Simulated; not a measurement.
The system is In2Se3.

```
In Se
1.0
     3.97541    0.00000    0.00000
     1.98610    3.44403    0.00000
     0.01644    0.02833    9.86408
In Se
2 3
Direct
  0.66685 0.66583 0.18963
  0.33315 0.33417 0.81037
  0.66656 0.66882 0.67635
  0.33344 0.33118 0.32365
  0.00000 0.00000 0.00000
```

The cell comes from a database or a generator and needn't be the stable form of this composition.

| Property | Result |
| --- | --- |
| Program | unnamed code |
| Task | single point |
| Functional | PBEsol |
| Potentials or basis | built-in PAW |
| Cutoff | 420 eV (not typed: the program's choice for these potentials) |
| k mesh | 8 × 8 × 3 |
| Occupations | fermi-dirac, width 0.05 eV |
| Spin | no spin polarisation |

On this cell: pressure -1.0 GPa; largest force 0.127 eV/Å; band gap on the k mesh 0.17 eV, indirect (least direct gap 0.52 eV).

The same run follows on a disturbed copy (atoms moved at random, drawn with an rms of 0.05 Å):

```
In Se
1.0
     3.97541    0.00000    0.00000
     1.98610    3.44403    0.00000
     0.01644    0.02833    9.86408
In Se
2 3
Cartesian
  3.9826 2.2553 1.9049
  2.0102 1.1687 8.0456
  4.0457 2.3318 6.6560
  1.9809 1.1554 3.1813
  0.0224 -0.0543 0.0164
```

Problem. What does the disturbed cell give?

Solution. The energy moves by +5.7 meV/atom; pressure -1.0 GPa; largest force 0.481 eV/Å; band gap on the k mesh 0.12 eV, indirect (least direct gap 0.48 eV).

Forces on the atoms (eV/Å):
```
In  -0.091  0.270 -0.387
In   0.159  0.053 -0.291
Se  -0.180 -0.042  0.355
Se   0.083 -0.236  0.298
Se   0.029 -0.046  0.025
```

Stress tensor (GPa, compression positive):
```
-0.90 -0.18  0.45
-0.18 -1.31 -0.24
 0.45 -0.24 -0.85
```

Caveats: odd divisions of the mesh miss points on the zone boundary, where band edges often lie, so the gap on the mesh can be too wide; spin-orbit coupling is left out, which moves the levels of the heavy elements; the PAW data sets come from PBE, with cores solved anew for the run's functional, which leaves a small shift of forces and pressure.

A k mesh can miss the band edges.

Timing: of two timed runs behind this (PBEsol single point; inputs of 5 atoms), the shorter took 43 s of wall time and the longer 44 s, on one thread of Intel Xeon at 2.3 GHz. Launch command: `dft run input.yaml --threads 1 --pin off --max-ram 3584MiB --backend cpu --events-out ev --progress --plain --runs-dir out`. The hosts were shared with other jobs. The program was a development build.
